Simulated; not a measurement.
**SnPd3: computed properties**

Computed with DFT PBE, scalar-relativistic, plane waves, PAW.

Settings: cutoff 420 eV, Γ-centred mesh 10×10×10 on the computed 4-atom cell, Gaussian smearing of 0.10 eV; no spin polarisation.

The structure is relaxed at this level of theory with its symmetry kept. Whether it is the stable form of this composition wasn't checked.

```yaml
crystal:
  lattice:
    - [4.03936, 0.00000, 0.00000]
    - [0.00000, 4.03936, 0.00000]
    - [0.00000, 0.00000, 4.03936]
  atoms:
    - { symbol: Sn, position: [0.00000, 0.00000, 0.00000] }
    - { symbol: Pd, position: [0.50000, 0.50000, 0.00000] }
    - { symbol: Pd, position: [0.00000, 0.50000, 0.50000] }
    - { symbol: Pd, position: [0.50000, 0.00000, 0.50000] }
```

| Quantity | Value |
| --- | --- |
| Space group | Pm-3m (No. 221) |
| Volume per atom | 16.48 Å³ |
| Formation energy from the elements' standard states (uncorrected) | -0.502 eV/atom |
| Kohn–Sham band gap | none (metal) |
| Density of states at the Fermi level | 0.18 states/eV per cell (so small that it hangs on the mesh: a semimetal, or crossings between mesh points) |
| Löwdin character within 0.5 eV of the Fermi level | Pd 4d 79 %, Sn 5p 10 %, unprojected 8 % |
| Bulk modulus | 149 GPa |
| Its pressure derivative | 5.5 |
| Bader charges (e) | Sn (1 in the cell) 0.85, Pd (3 in the cell) -0.28 |

Run times: 11 of the runs behind this took 4.8 to 36 s of wall time each (median 6 s), on one thread of Arm Neoverse V2 (where recorded). For example: PBE single point (8 runs), 5 to 36 s each; PBE cell relaxation, 28 s. Each time covers all that its run computed. Some hosts were shared, so the times are rough. The program was a development build.
